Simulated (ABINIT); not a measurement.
# TaN: band structure with PBE

TaN:

```xyz
2
Lattice="0.0000 2.2113 2.2113 2.2113 0.0000 2.2113 2.2113 2.2113 0.0000" Properties=species:S:1:pos:R:3 pbc="T T T"
Ta    2.2113    2.2113    2.2113
N     0.0000    0.0000    0.0000
```

The cell comes from a database or a generator and needn't be the stable form of this composition.

- Program: ABINIT 10.8.3 (patched build)
- Task: band structure
- Functional: PBE
- Potentials or basis: JTH PAW PBE v2.0
- Cutoff: 707 eV
- k mesh: 10 × 10 × 10
- Occupations: fermi-dirac, width 0.05 eV
- Spin: no spin polarisation
- Fine-grid cutoff: 1306.15 eV
- Exchange and correlation inside the PAW spheres: full angular mesh (pawxcdev 0, this build's default; the released program takes 1)

- Pressure: -1.6 GPa
- Band gap on the k mesh: none (metal or under the smearing width)
- Valence electrons inside the program's atomic spheres: Ta 10.70; N 2.54

Levels at the corners of the path, in eV from the Fermi level:
| point | band 6 | band 7 | band 8 | band 9 | band 10 | band 11 | band 12 | band 13 |
| --- | --- | --- | --- | --- | --- | --- | --- | --- |
| Γ | -3.80 | -3.80 | -3.80 | -2.09 | -2.09 | -2.09 | 0.03 | 0.03 |
| X | -6.64 | -5.38 | -4.62 | -4.62 | 2.04 | 3.42 | 3.42 | 4.33 |
| W | -7.37 | -6.75 | -6.75 | -0.21 | -0.21 | 3.44 | 3.90 | 4.38 |
| K | -7.63 | -6.78 | -6.12 | -2.21 | 2.39 | 2.47 | 4.40 | 4.88 |
| Γ | -3.80 | -3.80 | -3.80 | -2.09 | -2.09 | -2.09 | 0.03 | 0.03 |
| L | -10.26 | -7.47 | -7.47 | 1.82 | 1.82 | 1.92 | 3.72 | 7.33 |
| U | -7.63 | -6.78 | -6.12 | -2.21 | 2.39 | 2.47 | 4.40 | 4.88 |
| W | -7.37 | -6.75 | -6.75 | -0.21 | -0.21 | 3.44 | 3.90 | 4.38 |
| L | -10.26 | -7.47 | -7.47 | 1.82 | 1.82 | 1.92 | 3.72 | 7.33 |
| K | -7.63 | -6.78 | -6.12 | -2.21 | 2.39 | 2.47 | 4.40 | 4.88 |

Wall time 40 s on 1 thread of Intel(R) Xeon(R) 6975P-C (Granite Rapids), on a shared host, peak memory 0.12 GiB.

Caveat: spin-orbit coupling is left out, which moves the levels of the heavy elements.
